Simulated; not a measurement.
Comparing deformations in YOF

These are results of an electronic-structure code, DFT PBE, scalar-relativistic, plane waves, PAW, not measurements. Cutoff 420 eV, Γ-centred 6×6×6 k-points, Gaussian smearing of 0.05 eV. No spin polarisation. Energies are free energies at this smearing, counted from the undisturbed cell; pressure is positive in compression.

The undisturbed cell (relaxed at this level; it needn't be the usual structure):

```yaml
crystal:
  lattice:
    - [1.90975, 1.10260, 6.36963]
    - [-1.90975, 1.10260, 6.36963]
    - [0.00000, -2.20519, 6.36963]
  atoms:
    - { symbol: Y, position: [0.24083, 0.24083, 0.24083] }
    - { symbol: Y, position: [0.75917, 0.75917, 0.75917] }
    - { symbol: O, position: [0.12181, 0.12181, 0.12181] }
    - { symbol: O, position: [0.87819, 0.87819, 0.87819] }
    - { symbol: F, position: [0.37007, 0.37007, 0.37007] }
    - { symbol: F, position: [0.62993, 0.62993, 0.62993] }
```

The cell is strained by ε times a Voigt pattern (xx, yy, zz, yz, xz, xy; engineering shear) with fractional coordinates fixed. τ = (1/V0) dE/dε comes from the stress tensor. Of each scan, only the three points used here are listed.

| pattern | ε | τ (GPa) |
| --- | --- | --- |
| (1, -1, 0, 0, 0, 0) | -0.0150 | -4.25 |
| (1, -1, 0, 0, 0, 0) | 0.0000 | 0.00 |
| (1, -1, 0, 0, 0, 0) | 0.0150 | 4.41 |
| (0, 1, 0, 0, 0, 0) | -0.0100 | -2.44 |
| (0, 1, 0, 0, 0, 0) | 0.0000 | 0.00 |
| (0, 1, 0, 0, 0, 0) | 0.0100 | 2.24 |

Problem. Which constants do the scans give, and which deformation costs least for the same size of strain tensor?

Solution. The slope dτ/dε at zero (parabola through three points) is pᵀCp: (1, -1, 0, 0, 0, 0) gives C11 + C22 − 2 C12 = 289 GPa; (0, 1, 0, 0, 0, 0) gives C22 = 234 GPa. The size of the strain tensor, ε:ε, is ε² times 2.0, 1.0. Per unit of it the stiffnesses are 144, 234 GPa, so (1, -1, 0, 0, 0, 0) is the softest of these: at ε:ε = (1 %)² the quadratic term costs 0.60 meV/atom against 0.98 for the stiffest. These are clamped-ion values.

Forces appear on the atoms along this scan, and letting them relax would lower the energy and soften the response.

Cost: 19 runs of about 0.71 core-minutes in all, on AMD EPYC 9R45 (Zen 5) (shared hosts).